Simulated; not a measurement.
## Bi2Se3 (Paraguanajuatite): equation of state with rPW86-PBE

Bi2Se3 (Paraguanajuatite):

```
Bi Se
1.0
     2.07150    1.19598    9.54533
    -2.07150    1.19598    9.54533
     0.00000   -2.39196    9.54533
Bi Se
2 3
Cartesian
  0.0000 0.0000 17.1587
  0.0000 0.0000 11.4773
  0.0000 0.0000 22.5738
  0.0000 0.0000 6.0622
  0.0000 0.0000 0.0000
```

```json
{
 "Program": "unnamed code",
 "Task": "equation of state",
 "Functional": "rPW86-PBE",
 "Potentials or basis": "built-in PAW",
 "Cutoff": "420 eV",
 "Density cutoff": "1680 eV",
 "k mesh": "8 × 8 × 8",
 "Occupations": "fermi-dirac, width 0.05 eV",
 "Spin": "no spin polarisation"
}
```

```
Equilibrium volume                        : 31.17 Å³/atom (rough: see the caveat)
Bulk modulus at fixed shape and positions : 52 GPa (rough)
```

Energy against volume, from the lowest point:
```csv
volume (Å³/atom),energy (meV/atom)
26.675,131.03
27.243,94.58
27.810,64.77
28.378,40.95
28.946,22.56
29.513,9.07
30.081,0.00
```

All runs of the series together: 42 s on 2 threads of Intel(R) Xeon(R) 6975P-C (Granite Rapids), on a shared host.

Caveat: the potentials were made for another functional, which shifts forces and pressure; the minimum lies near or beyond the end of the volumes run; the cell was scaled at fixed shape and fractional positions, which overstates the stiffness of a crystal with free parameters, most of all of layers and chains.
